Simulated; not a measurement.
GeH₄ on several surfaces: where does it stick?

Plane-wave DFT, PBE+D3(BJ), scalar-relativistic PAW potentials, cutoff 420 eV, no spin-orbit coupling; no spin polarisation. One GeH₄ on the relaxed slab of each surface, relaxed from 3 starts; the lowest end is kept. E_ads counts from the clean slab and the free molecule, negative is bound, no zero-point or thermal terms.

| surface | area per molecule (Å²) | slab thickness (Å) |
| --- | --- | --- |
| Ta (Im-3m)(110), top plane Ta | 31 | 4.6 |
| ZnS (P6_3mc)(100), top plane ZnS | 47 | 4.4 |
| W (Im-3m)(110), top plane W | 28 | 4.5 |

Task: Order the surfaces by binding, and say what becomes of the molecule.

Result:
```tsv
surface	E_ads (eV)	ends as	lowest atom over the slab (Å)
Ta (Im-3m)(110), top plane Ta	-4.80	GeH + H + H + H	0.87
W (Im-3m)(110), top plane W	-4.45	GeH + H + H + H	1.04
ZnS (P6_3mc)(100), top plane ZnS	-0.37	one piece	1.48
```

Task: What does that mean for selective growth or etching at 500 K?

Result: Where it stays in one piece the residence time is τ = 10⁻¹³ s × exp(−E_ads/k_BT): ZnS (P6_3mc)(100), top plane ZnS 10^-9 s. Where it came apart without a barrier in the relaxation, the energy is that of a reaction, and the way back is recombination. The spread of 4.43 eV between the strongest and the weakest surface is 103 k_BT, which favours Ta (Im-3m)(110), top plane Ta. Selectivity in a process also hangs on barriers, coverage, defects and the groups that really cover the surface; few starts were tried, so lower ends can exist.

Spin-orbit coupling, left out, matters for the members with heavy elements. Slabs are thin, meshes coarse (errors of a tenth or two of an eV), and their faces ideal or simply closed, not reconstructed as in a reactor.

Cost: about 240 core-minutes for the runs cited, on Intel Xeon Platinum 8488C (Sapphire Rapids), Intel Xeon 6975P-C (Granite Rapids), AMD EPYC 9R45 (Zen 5) (shared hosts).